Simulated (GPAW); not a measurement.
# ZnS (F-43m) in GPAW: notebook, part 2 of 2

GPAW 26.7.0.

## (3) Equation of state, BP86

File run.py:

```python
from ase import Atoms
from ase.eos import EquationOfState
from ase.io import Trajectory
from ase.units import GPa
from gpaw import GPAW, PW, setup_paths

setup_paths.insert(0, '.')

atoms = Atoms(['Zn', 'S'],
              cell=[[0.0, 2.702, 2.702],
                    [2.702, 0.0, 2.702],
                    [2.702, 2.702, 0.0]],
              scaled_positions=[[0.75, 0.75, 0.75],
                                [0.0, 0.0, 0.0]],
              pbc=True)

traj = Trajectory('eos.traj', 'w')
volumes, energies = [], []
for x in [0.94, 0.96, 0.98, 1.0, 1.02, 1.04, 1.06]:
    a = atoms.copy()
    a.set_cell(atoms.cell * x**(1 / 3), scale_atoms=True)
    calc = GPAW(mode=PW(600),
                xc='GGA_X_B88+GGA_C_P86',
                kpts={'size': (7, 7, 7), 'gamma': True},
                occupations={'name': 'fermi-dirac', 'width': 0.05},
                nbands=18,
                convergence={'density': 1e-05, 'energy': 1e-05},
                maxiter=150,
                txt=f'eos-{x:.2f}.txt')
    a.calc = calc
    energies.append(a.get_potential_energy(force_consistent=True))
    volumes.append(a.get_volume())
    p = -a.get_stress()[:3].mean() / GPa
    calc.write(f'eos-{x:.2f}.gpw')
    traj.write(a)
    print(f'{x:.2f} {volumes[-1]:10.4f} A^3 {energies[-1]:14.6f} eV {p:9.3f} GPa', flush=True)

v0, e0, B = EquationOfState(volumes, energies, eos='birchmurnaghan').fit()
print(f'V0 = {v0:.4f} A^3, E0 = {e0:.6f} eV, B0 = {B / GPa:.2f} GPa')
```

Potentials or basis: PAW data sets generated in the run's folder for this functional, pw.

On the command line:

```sh
$ gpaw-setup -f GGA_X_B88+GGA_C_P86 S Zn
$ OMP_NUM_THREADS=1 python run.py
```

Results (log left out):

```yaml
Equilibrium_volume: 20.17 Å³/atom
Bulk_modulus: 70 GPa
Pressure_derivative_of_the_bulk_modulus: 4.4
```

Energy against volume, from the lowest point:
```
volume (Å³/atom)  energy (meV/atom)
          18.543              33.15
          18.938              18.31
          19.332               8.14
          19.727               2.17
          20.121               0.00
          20.516               1.22
          20.910               5.49
```

## (4) Equation of state, PBE+D3(BJ)

File run.py:

```python
from ase.calculators.mixing import SumCalculator
from ase.eos import EquationOfState
from ase.io import Trajectory, read
from ase.units import GPa
from dftd3.ase import DFTD3
from gpaw import GPAW, PW

atoms = read('ZnS.xyz')

traj = Trajectory('eos.traj', 'w')
volumes, energies = [], []
for x in [0.94, 0.96, 0.98, 1.0, 1.02, 1.04, 1.06]:
    a = atoms.copy()
    a.set_cell(atoms.cell * x**(1 / 3), scale_atoms=True)
    calc = GPAW(mode=PW(600),
                xc='PBE',
                kpts={'size': (7, 7, 7), 'gamma': True},
                occupations={'name': 'fermi-dirac', 'width': 0.05},
                nbands=18,
                convergence={'density': 1e-05, 'energy': 1e-05},
                maxiter=150,
                txt=f'eos-{x:.2f}.txt')
    a.calc = SumCalculator([calc, DFTD3(method='pbe', damping='d3bj')])
    energies.append(a.get_potential_energy())
    volumes.append(a.get_volume())
    p = -a.get_stress()[:3].mean() / GPa
    calc.write(f'eos-{x:.2f}.gpw')
    traj.write(a)
    print(f'{x:.2f} {volumes[-1]:10.4f} A^3 {energies[-1]:14.6f} eV {p:9.3f} GPa', flush=True)

v0, e0, B = EquationOfState(volumes, energies, eos='birchmurnaghan').fit()
print(f'V0 = {v0:.4f} A^3, E0 = {e0:.6f} eV, B0 = {B / GPa:.2f} GPa')
```

File ZnS.xyz:

```xyz
2
Lattice="0.0000000000 2.7020000000 2.7020000000 2.7020000000 0.0000000000 2.7020000000 2.7020000000 2.7020000000 0.0000000000" Properties=species:S:1:pos:R:3 pbc="T T T"
Zn     4.0530000000      4.0530000000      4.0530000000
S      0.0000000000      0.0000000000      0.0000000000
```

Potentials or basis: GPAW PAW data sets (gpaw-data 1.2.1), pw.

On the command line:

```sh
$ OMP_NUM_THREADS=1 python run.py
```

It converged, with:

| Quantity | Value |
| --- | --- |
| Equilibrium volume | 19.44 Å³/atom |
| Bulk modulus | 77 GPa |
| Pressure derivative of the bulk modulus | 4.4 |

Energy against volume, from the lowest point:
```
volume (Å³/atom)  energy (meV/atom)
          18.543              10.78
          18.938               3.17
          19.332               0.00
          19.727               0.79
          20.121               5.16
          20.516              12.71
          20.910              23.12
```

## (5) Equation of state, optB88-vdW

File run.py:

```python
from ase.eos import EquationOfState
from ase.io import Trajectory, read
from ase.units import GPa
from gpaw import GPAW, PW

atoms = read('ZnS.xyz')

traj = Trajectory('eos.traj', 'w')
volumes, energies = [], []
for x in [0.94, 0.96, 0.98, 1.0, 1.02, 1.04, 1.06]:
    a = atoms.copy()
    a.set_cell(atoms.cell * x**(1 / 3), scale_atoms=True)
    calc = GPAW(mode=PW(600),
                xc={'name': 'optB88-vdW', 'backend': 'libvdwxc'},
                kpts={'size': (7, 7, 7), 'gamma': True},
                occupations={'name': 'fermi-dirac', 'width': 0.05},
                nbands=18,
                convergence={'density': 1e-05, 'energy': 1e-05},
                maxiter=150,
                legacy_gpaw=True,
                txt=f'eos-{x:.2f}.txt')
    a.calc = calc
    energies.append(a.get_potential_energy(force_consistent=True))
    volumes.append(a.get_volume())
    calc.write(f'eos-{x:.2f}.gpw')
    traj.write(a)
    print(f'{x:.2f} {volumes[-1]:10.4f} A^3 {energies[-1]:14.6f} eV', flush=True)

v0, e0, B = EquationOfState(volumes, energies, eos='birchmurnaghan').fit()
print(f'V0 = {v0:.4f} A^3, E0 = {e0:.6f} eV, B0 = {B / GPa:.2f} GPa')
```

ZnS.xyz is that of step 4.

On the command line:

```sh
$ OMP_NUM_THREADS=1 python run.py
```

It converged, with:

* Equilibrium volume: 20.41 Å³/atom
* Bulk modulus: 69 GPa
* Pressure derivative of the bulk modulus: 4.3 (rough: it moves with the points fitted)

Energy against volume, from the lowest point:
```csv
volume (Å³/atom),energy (meV/atom)
18.543,42.98
18.938,25.65
19.332,13.21
19.727,5.08
20.121,0.76
20.516,0.00
20.910,2.46
```

Caveat: the PAW data sets were made with another functional, which shifts forces and pressure a little.

## (6) Equation of state, optPBE-vdW

run.py: that of step 5 with these lines changed.

```diff
@@ -5,3 +5,3 @@
 
-atoms = read('ZnS.xyz')
+atoms = read('POSCAR')
 
@@ -13,3 +13,3 @@
     calc = GPAW(mode=PW(600),
-                xc={'name': 'optB88-vdW', 'backend': 'libvdwxc'},
+                xc={'name': 'optPBE-vdW', 'backend': 'libvdwxc'},
                 kpts={'size': (7, 7, 7), 'gamma': True},
@@ -19,3 +19,2 @@
                 maxiter=150,
-                legacy_gpaw=True,
                 txt=f'eos-{x:.2f}.txt')
```

File POSCAR:

```
ZnS
1.0
    0.0000000000      2.7020000000      2.7020000000
    2.7020000000      0.0000000000      2.7020000000
    2.7020000000      2.7020000000      0.0000000000
Zn S
1 1
Direct
    0.7500000000      0.7500000000      0.7500000000
    0.0000000000      0.0000000000      0.0000000000
```

Potentials or basis: GPAW PAW data sets (gpaw-data 1.2.1), pw.

On the command line:

```sh
$ OMP_NUM_THREADS=1 python run.py
```

The run converged. Its results:

```yaml
Equilibrium_volume: 20.82 Å³/atom
Bulk_modulus: 65 GPa
Pressure_derivative_of_the_bulk_modulus: "4.3 (rough: it moves with the points fitted)"
```

Energy against volume, from the lowest point:
| volume (Å³/atom) | energy (meV/atom) |
| --- | --- |
| 18.543 | 62.18 |
| 18.938 | 40.92 |
| 19.332 | 24.68 |
| 19.727 | 12.88 |
| 20.121 | 5.02 |
| 20.516 | 0.85 |
| 20.910 | 0.00 |

Caveat: the PAW data sets were made with another functional, which shifts forces and pressure a little.

## (7) Summary

| level | potentials or basis | eigensolver | older calculator (legacy_gpaw) | V0 of scaled cells (Å³/atom) | B0 (GPa) |
| --- | --- | --- | --- | --- | --- |
| revTPSS+D3 | GPAW PAW data sets (gpaw-data 1.2.1), pw | davidson | - | - | - |
| BP86 | PAW data sets generated in the run's folder for this functional, pw | - | - | 20.17 | 70 |
| PBE+D3(BJ) | GPAW PAW data sets (gpaw-data 1.2.1), pw | - | - | 19.44 | 77 |
| optB88-vdW | GPAW PAW data sets (gpaw-data 1.2.1), pw | - | yes | 20.41 | 69 |
| optPBE-vdW | GPAW PAW data sets (gpaw-data 1.2.1), pw | - | - | 20.82 | 65 |

Alike in all rows: task equation of state; no spin polarisation; cell as given; k mesh 7 × 7 × 7; cutoff (eV) 600; smearing fermi-dirac 0.05 eV.

Caveats: the PAW data sets were made with another functional, which shifts forces and pressure a little (some runs).

Total energies depend on the potentials used, so only differences within one code and one set of settings carry meaning.

## (8) Against experiment

Step 3. A measured bulk modulus of ZnS is 76.9 GPa (quoted in “Electronic, vibrational, and thermodynamic properties of ZnS (zincblende and rocksalt structure)”, 2009, arxiv:0911.5022); the calculated 70 GPa misses it by -9.6 %. The fit is for a static lattice scaled at fixed shape and fixed fractional positions.

Step 4. A measured bulk modulus of ZnS is 76.9 GPa (quoted in “Electronic, vibrational, and thermodynamic properties of ZnS (zincblende and rocksalt structure)”, 2009, arxiv:0911.5022); the calculated 77 GPa misses it by +0.1 %. The fit is for a static lattice scaled at fixed shape and fixed fractional positions.

Step 5. Measured bulk modulus of ZnS: 76.9 GPa (quoted in “Electronic, vibrational, and thermodynamic properties of ZnS (zincblende and rocksalt structure)”, 2009, arxiv:0911.5022). This calculation gives 69 GPa (-10.9 %). The fit is for a static lattice scaled at fixed shape and fixed fractional positions.

Step 6. Against the measured bulk modulus of ZnS, 76.9 GPa (quoted in “Electronic, vibrational, and thermodynamic properties of ZnS (zincblende and rocksalt structure)”, 2009, arxiv:0911.5022), the calculated 65 GPa is off by -15.3 %. The fit is for a static lattice scaled at fixed shape and fixed fractional positions.
